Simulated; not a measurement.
The cell is COD entry 7221160, as deposited and not checked against the literature; nothing was relaxed.

Input and log of a run on SrCo₂P₂: DFT, PBE, PAW with the program's default frozen-core files, scalar-relativistic.

```yaml
crystal:
  lattice:
    - [-1.897, 1.897, 5.805]
    - [1.897, -1.897, 5.805]
    - [1.897, 1.897, -5.805]
  atoms:
    - { symbol: Sr, position: [0.0, 0.0, 0.0] }
    - { symbol: Co, position: [0.75, 0.25, 0.5], spin: 2.0 }
    - { symbol: Co, position: [0.25, 0.75, 0.5], spin: 2.0 }
    - { symbol: P, position: [0.3525, 0.3525, 0.0] }
    - { symbol: P, position: [0.6475, 0.6475, 0.0] }
magnetization:
  spin_polarized: true
kpoints:
  mp_grid: { grid: [10, 10, 13] }
  band_path:
    path:
      - [0.0, 0.0, 0.0]
      - [0.0, 0.0, 0.5]
      - [0.25, 0.25, 0.25]
      - [0.0, 0.5, 0.0]
      - [0.0, 0.0, 0.0]
      - [0.5, 0.5, -0.5]
      - [0.2766974771, 0.7233025229, -0.2766974771]
      - [-0.2766974771, 0.2766974771, 0.2766974771]
      - [0.0, 0.0, 0.0]
    npoints: 8
scf:
  occupations: { method: fermi_dirac, width: 0.03 }
hamiltonian:
  xc: pbe
  pseudopotentials: { kind: paw }
output:
  forces: true
  stress: true
  eigenvalues: true
  efg: { contact_densities: true }
  populations: true
  bader: true
  dos: { projected: true, de: 0.2, e_range: [-14, 8] }
```

Output:

```
Warning: crystal.symmetry: narrowed to the stabiliser of the k-point mesh — unitary ops 16 → 4; excluded 12 operations that carry a point of the 10×10×13 mesh (shift [0, 0, 0]) off the mesh (the run samples exactly the mesh kpoints.mp_grid names, as under crystal.symmetry.detect: false, and its converged state has the mesh's symmetry, not the crystal's; ε∞, the Born charges and the force constants of a linear response (`dielectric:` by the response, `phonons.method: dfpt`) are averaged over those of the crystal's operations that the state keeps within a tolerance, where `mesh_tensors`, `unaveraged_element` or `gamma_mean_max_change_ev_ang2` stands beside them; a row that `dielectric.field_direction` solves alone is averaged likewise, with nothing beside; a Γ-centred mesh of equal divisions is mapped onto itself by every operation and keeps the whole group, as does a half-shifted one under kpoints.further_shifts: images)
basis.fft_grid_basis auto: the FFT boxes are laid along the combinations [[1, 0, 1], [0, 1, 1], [0, 0, 1]] of the cell's own vectors, 3.794, 3.794 and 6.395 Å long. The dense box has 27×27×45 points. Along the cell's own vectors, as sized, it would have 45×45×45, 2.78 times as many. Of the 16 symmetry operations that the crystal satisfies within crystal.symmetry.tolerance (time reversal apart; of a slab, those that keep its plane) the dense box along the cell's own vectors carries 16, and the one as laid loses 12 of those. basis.fft_grid_basis: typed keeps the cell's own vectors: state it where this run's energies or levels are differenced outside the engine with another run's, or held beside a run that keeps those vectors.
Sr: output.efg is read without spin–orbit coupling, which moves field gradients at and beside such atoms by some per cent and up to a factor of two; PAW files take it under magnetization.noncollinear and magnetization.spin_orbit
Engine: dft
Pseudopotentials: kind: paw
Pseudopotential: Sr, paw, valence charge 10, recommended cutoff 420 eV (normal)
Pseudopotential: Co, paw, valence charge 17, recommended cutoff 420 eV (normal)
Pseudopotential: P, paw, valence charge 5, recommended cutoff 420 eV (normal)
Functional definition: PBE
  parameter kappa = 0.804
  parameter beta = 0.06672455060314922
  exchange = pbe_x(kappa = kappa, mu = beta*pi^2/3)
  correlation = pbe_c(beta = beta)
Crystal: 5 atoms, lattice volume = 83.560 Å³
Basis set: ecut = 420 eV, 1623 PW (Γ), FFT grids on a1+a3, a2+a3, a3, exchange–correlation on 54×54×90 points (8 copies of the dense FFT grid, shifted against one another)
Bands: 35, of which v1, the nominal top of the filled ones, is band 27 counted from 1 (26 counted from 0)
Symmetry: 4 space group operations
k-points: 361 of 1300
Non-local potential: Sr, projectors of the file, l = 0: 3, l = 1: 2, l = 2: 2
Non-local potential: Co, projectors of the file, l = 0: 3, l = 1: 2, l = 2: 3, l = 3: 1
Non-local potential: P, projectors of the file, l = 0: 2, l = 1: 2, l = 2: 2
PAW form: soft (Blöchl's): semilocal exchange-correlation on the pseudo side does not see the compensation charge
PAW one-centre angular grid: Sr, 110 points (default); XC on 64 Gauss nodes
PAW one-centre angular grid: Co, 590 points (default); XC on 64 Gauss nodes
PAW one-centre angular grid: P, 110 points (default); XC on 64 Gauss nodes
Initial density: superposition of atomic densities (chi_scale 0.1, normalization cell, long waves kept (reshape's long-wave potential 0.02 eV rms))
Starting moments: Σ|m| = 4 μB on 2 of 5 sites
Initial wavefunctions: pseudopotential atomic-orbital guess
Functional: x = pbe(κ = 0.804, μ = 0.2195149727645171), c = pbe(β = 0.06672455060314922)
SCF iter   1: F=—  HF=-15316.735279 eV  |F-HF|=—  |Δ(HF+E_count)|=         —  Δρ=2.10e-1 (↑2.10e-1 ↓3.02e-2)  dr2=2.81e1  dr2_m=9.59e0  M=0.507 μB ∫|m|=0.962 μB  β_m=0.30  ethr=3.10e-3  ⟨swp⟩=9.2  Hψ=134887  notcnv=0
Mixer restart at iter 1: flushing history
preconditioner: auto → Kerker (q_TF=auto, 2.537 Å⁻¹)  [metal: Δε(μ)=0.002 eV  Ē_g=9.176 eV  σ=0.030 eV  W_gap=0.01  n_scr=24 (ndim 8)  ℏωp=24.4 eV  f_vac=0.000  D(μ)=3.31/eV (n_scr^D=32)]
spin=Collinear: Kerker preconditioning applied to the charge; magnetization (m = ρ↑ − ρ↓) channel mixes plain (no charge-response kernel on spin).
SCF iter   2: F=—  HF=-15309.045662 eV  |F-HF|=—  |Δ(HF+E_count)|=    7.69e0  Δρ=8.05e-2 (↑7.46e-2 ↓8.05e-2)  dr2=1.10e0  dr2_m=4.46e0  M=0.673 μB ∫|m|=0.923 μB  β_m=0.37  ethr=3.10e-3  ⟨swp⟩=3.7  Hψ=62039  notcnv=0  defer=1260
SCF iter   3: F=—  HF=-15310.248649 eV  |F-HF|=—  |Δ(HF+E_count)|=    1.20e0  Δρ=4.86e-2 (↑4.03e-2 ↓4.86e-2)  dr2=2.70e-1  dr2_m=1.46e0  M=0.708 μB ∫|m|=0.899 μB  β_m=0.57  ethr=2.03e-3  ⟨swp⟩=2.4  Hψ=44194  notcnv=0  defer=1097
SCF iter   4: F=—  HF=-15311.971274 eV  |F-HF|=—  |Δ(HF+E_count)|=    1.72e0  Δρ=2.05e-2 (↑2.02e-2 ↓2.05e-2)  dr2=1.38e0  dr2_m=4.96e-3  M=0.845 μB ∫|m|=0.942 μB  β_m=0.76  ethr=5.01e-4  ⟨swp⟩=3.1  Hψ=53098  notcnv=0  defer=1097
SCF iter   5: F=—  HF=-15312.100611 eV  |F-HF|=—  |Δ(HF+E_count)|=   1.29e-1  Δρ=5.82e-3 (↑5.82e-3 ↓3.07e-3)  dr2=4.35e-2  dr2_m=1.05e-2  M=0.807 μB ∫|m|=0.909 μB  β_m=0.88  ethr=5.01e-4  ⟨swp⟩=3.4  Hψ=48477  notcnv=0  defer=1222
SCF iter   6: F=—  HF=-15312.097383 eV  |F-HF|=—  |Δ(HF+E_count)|=   3.23e-3  Δρ=2.29e-3 (↑2.29e-3 ↓8.78e-4)  dr2=8.48e-3  dr2_m=8.77e-4  M=0.777 μB ∫|m|=0.874 μB  β_m=0.94  ethr=8.05e-5  ⟨swp⟩=3.3  Hψ=40627  notcnv=0  defer=1271
SCF iter   7: F=—  HF=-15312.098216 eV  |F-HF|=—  |Δ(HF+E_count)|=   8.33e-4  Δρ=8.70e-4 (↑6.78e-4 ↓8.70e-4)  dr2=1.95e-3  dr2_m=8.58e-6  M=0.761 μB ∫|m|=0.855 μB  β_m=0.97  ethr=1.57e-5  ⟨swp⟩=2.0  Hψ=43748  notcnv=0  defer=1271
SCF iter   8: F=—  HF=-15312.098060 eV  |F-HF|=—  |Δ(HF+E_count)|=   1.56e-4  Δρ=3.38e-4 (↑3.38e-4 ↓1.21e-4)  dr2=9.72e-5  dr2_m=3.00e-5  M=0.754 μB ∫|m|=0.848 μB  β_m=0.98  ethr=3.60e-6  ⟨swp⟩=2.0  Hψ=30631  notcnv=0  defer=1271
SCF iter   9: F=—  HF=-15312.098062 eV  |F-HF|=—  |Δ(HF+E_count)|=   2.12e-6  Δρ=9.86e-5 (↑9.86e-5 ↓2.65e-5)  dr2=9.66e-6  dr2_m=1.53e-6  M=0.752 μB ∫|m|=0.845 μB  β_m=0.99  ethr=1.80e-7  ⟨swp⟩=2.0  Hψ=34387  notcnv=0  defer=1271
SCF iter  10: F=—  HF=-15312.098061 eV  |F-HF|=—  |Δ(HF+E_count)|=   1.08e-6  Δρ=3.80e-5 (↑3.80e-5 ↓2.27e-5)  dr2=2.88e-6  dr2_m=5.18e-8  M=0.752 μB ∫|m|=0.845 μB  β_m=1.00  ethr=1.79e-8  ⟨swp⟩=2.0  Hψ=34989  notcnv=0  defer=1271
SCF iter  11: F=—  HF=-15312.098061 eV  |F-HF|=—  |Δ(HF+E_count)|=   8.55e-8  Δρ=6.57e-6 (↑6.57e-6 ↓2.03e-6)  dr2=6.03e-8  dr2_m=6.81e-9  M=0.752 μB ∫|m|=0.845 μB  β_m=1.00  ethr=5.34e-9  ⟨swp⟩=2.0  Hψ=30475  notcnv=0  defer=1271
SCF iter  12: F=—  HF=-15312.098061 eV  |F-HF|=—  |Δ(HF+E_count)|=   1.16e-8  Δρ=8.21e-6 (↑8.21e-6 ↓6.20e-6)  dr2=1.39e-7  dr2_m=9.05e-10  M=0.752 μB ∫|m|=0.845 μB  β_m=0.75  ethr=1.12e-10  ⟨swp⟩=2.1  Hψ=38146  notcnv=0  defer=1271
SCF iter  13: F=-15312.098061 eV  HF=-15312.098061 eV  |F-HF|=8.59e-9  |Δ(HF+E_count)|=   1.15e-8  Δρ=2.16e-6 (↑2.16e-6 ↓1.48e-6)  dr2=9.95e-9  dr2_m=1.06e-10  M=0.752 μB ∫|m|=0.845 μB  ethr=1.12e-10  ⟨swp⟩=10.8  Hψ=111011  notcnv=0
SCF 1 converged in 13 iterations: F = -15312.098061 eV  dr2 = 9.95e-9
  greatest PAW one-centre occupation: 1.000 electrons in one spin orbital (limit 2), on the Co atom at site 2 (counted from 0), in its partial waves of l = 1
NSCF: frozen V_eff on 65 k-points
SCF converged after 13 iterations
Magnetization: 0.7522 μB (27.3761 up, 26.6239 down)
Absolute magnetization: 0.8453 μB (∫|ρ↑−ρ↓|, with the PAW one-centre terms)
Spin contamination: 0.0183 ħ² per cell (⟨S²⟩ above its minimum at these occupations)
Per-site moments (μB) at R_I (Å): [(0.008038836647160806, 1.312877315604548), (0.36799519227519617, 0.9237392503755983), (0.36799519227519595, 0.9237392503755983), (0.0013245254155501598, 0.9237392503755983), (0.0013245254155499827, 0.9237392503755987)]
Free energy (F): -15312.098061 eV
Harris-Foulkes:  -15312.098061 eV  (|F-HF|=8.59e-9)
Internal energy: -15312.088052 eV  (E = F + TS)
E sigma→0 (E₀):  -15312.093056 eV
Entropy (-TS):   -0.010009 eV (-2.002 meV/atom)
Fermi energy:    12.115274 eV
--- Per-component energies (eV) ---
  E_band       = -716.361516
  E_kinetic    = 1301.663557
  E_local      = -9856.906301  (includes V_loc(G=0)·N_el)
  E_nonlocal   = 1179.977303
  E_hartree    = 4197.708223
  E_xc         = -617.501438
  E_vxc        = -698.347658  (∫ρ·V_xc dr)
  E_paw        = -6866.298989  (= ΣΔE_a)
  E_vpaw       = -1038.177347  (= ΣTr[D̂ρ^β])
  E_aug_tail   = 0.000154  (compensation charges beyond the density's cutoff)
  E_ewald      = -4650.730562
  E_smearing   = -0.010009  (= −TS)
  E_closure    = 0.000000  (closes the sum)
  Σ components = -15312.098061   (vs F -15312.098061, Δ=0.00e0)
--- Forces (eV/Å), atoms counted from 1 ---
  atom   1  Sr     0.00000000    -0.00000000    -0.00000000
  atom   2  Co     0.00053218    -0.00053218     0.00000000
  atom   3  Co    -0.00053218     0.00053218    -0.00000000
  atom   4  P      0.00122089     0.00122089    -0.62865102
  atom   5  P     -0.00122089    -0.00122089     0.62865102
  max |Σ_I F_I| component: 0.00e0 eV/Å
--- Stress (GPa, compression-positive) ---
       -2.234748       0.025005      -0.010911
        0.025005      -2.234748      -0.010911
       -0.010911      -0.010911      -2.060507
  P = ⅓ Tr σ = -2.1767 GPa (-21.767 kbar)
--- PAW observables at the nuclei: V_zz in 10²¹ V/m², potentials from the cell's mean, atoms counted from 1 ---
  atom   1  Sr V_zz =    -2.719904   η = 0.0003   by run symmetry: allowed
            electrostatic potential = -5512.199916 V   contact ρ = 401065.009182 e/Å³   contact ρ_s (e/Å³): all electrons +0.162637, valence +0.161468
  atom   2  Co V_zz =    -0.963924   η = 0.0452   by run symmetry: allowed
            electrostatic potential = -3386.962084 V   contact ρ = 114689.082530 e/Å³   contact ρ_s (e/Å³): all electrons +0.072669, valence +1.027587
  atom   3  Co V_zz =    -0.963924   η = 0.0452   by run symmetry: allowed
            electrostatic potential = -3386.962084 V   contact ρ = 114689.082530 e/Å³   contact ρ_s (e/Å³): all electrons +0.072669, valence +1.027587
  atom   4  P  V_zz =    +0.139044   η = 0.0075   by run symmetry: allowed
            electrostatic potential = -1498.314926 V   contact ρ = 16020.076901 e/Å³   contact ρ_s (e/Å³): all electrons +0.063704, valence +0.060960
  atom   5  P  V_zz =    +0.139044   η = 0.0075   by run symmetry: allowed
            electrostatic potential = -1498.314926 V   contact ρ = 16020.076901 e/Å³   contact ρ_s (e/Å³): all electrons +0.063704, valence +0.060960
--- Band table (eV; the first three rows and the last of 722) ---
  k-point 0 ↑: bands = ["-83.1172", "-83.1034", "-46.5434", "-46.5433", "-46.4696", "-46.4696", "-46.2387", "-46.2227", "-23.1857", "-5.2908", "-5.1409", "-5.1408", "-0.4998", "1.7252", "6.2449", "7.8215", "8.0694", "8.0696", "8.6831", "8.8406", "8.8407", "10.4981", "10.5690", "11.0587", "11.3675", "11.3676", "11.5361", "12.9192", "14.1603", "14.1604", "14.9614", "15.4797", "16.3834", "16.7066", "16.9426"]
  k-point 1 ↑: bands = ["-83.1169", "-83.1037", "-46.5439", "-46.5387", "-46.4743", "-46.4692", "-46.2382", "-46.2232", "-23.1829", "-5.2809", "-5.1710", "-5.1599", "-0.3930", "1.7127", "6.3604", "7.8735", "7.9058", "8.0957", "8.6001", "8.7579", "8.8543", "10.4786", "10.5885", "10.9930", "11.1305", "11.2518", "11.7272", "12.7225", "13.6728", "14.5110", "14.8180", "15.8956", "16.7172", "16.7842", "17.0191"]
  k-point 2 ↑: bands = ["-83.1158", "-83.1049", "-46.5453", "-46.5259", "-46.4875", "-46.4681", "-46.2369", "-46.2244", "-23.1750", "-5.2545", "-5.2457", "-5.2125", "-0.0967", "1.6870", "6.6355", "7.5686", "8.0119", "8.0275", "8.1699", "8.8659", "8.9120", "10.4127", "10.5978", "10.8306", "10.8738", "10.9713", "11.8724", "12.3902", "13.0254", "14.4546", "15.2455", "16.1588", "16.8536", "17.2298", "17.4240"]
  k-point 360 ↓: bands = ["-82.6700", "-82.6561", "-46.0561", "-46.0523", "-45.9810", "-45.9798", "-45.9097", "-45.8937", "-23.1803", "-5.3262", "-5.1402", "-5.1375", "0.0034", "1.0892", "6.8080", "7.9058", "8.1273", "8.1731", "8.8892", "8.9390", "9.2796", "10.5626", "11.2692", "11.3434", "11.6787", "11.8279", "12.1968", "12.3437", "13.6841", "14.2202", "14.3647", "15.5841", "17.1269", "17.1544", "17.6136"]
--- Löwdin populations: 5 sites ---
  site symbol       q [e]    m [muB]
     0     Sr      8.4300     0.0029
     1     Co     16.6440     0.3628
     2     Co     16.6440     0.3628
     3      P      5.6622     0.0215
     4      P      5.6622     0.0215
  spilling = 0.017733 (of n_electrons = 54.000000)
--- Bader charges: 5 sites ---
  site symbol  charge [e]  shift [e]    m [muB]
     0     Sr      1.3641     0.0000     0.0117
     1     Co      0.1190     0.0093     0.3675
     2     Co      0.1190     0.0093     0.3675
     3      P     -0.8010     0.0093     0.0028
     4      P     -0.8011     0.0093     0.0028
  estimated error of the sums over rays = 6.8e-4 e
```

Other magnetic orders may lie lower; this is the state that the run reached.

Run time: the run behind this (5 atoms in its input) took 2.6 min of wall time on 2 threads (processor not recorded). The program was a development build.
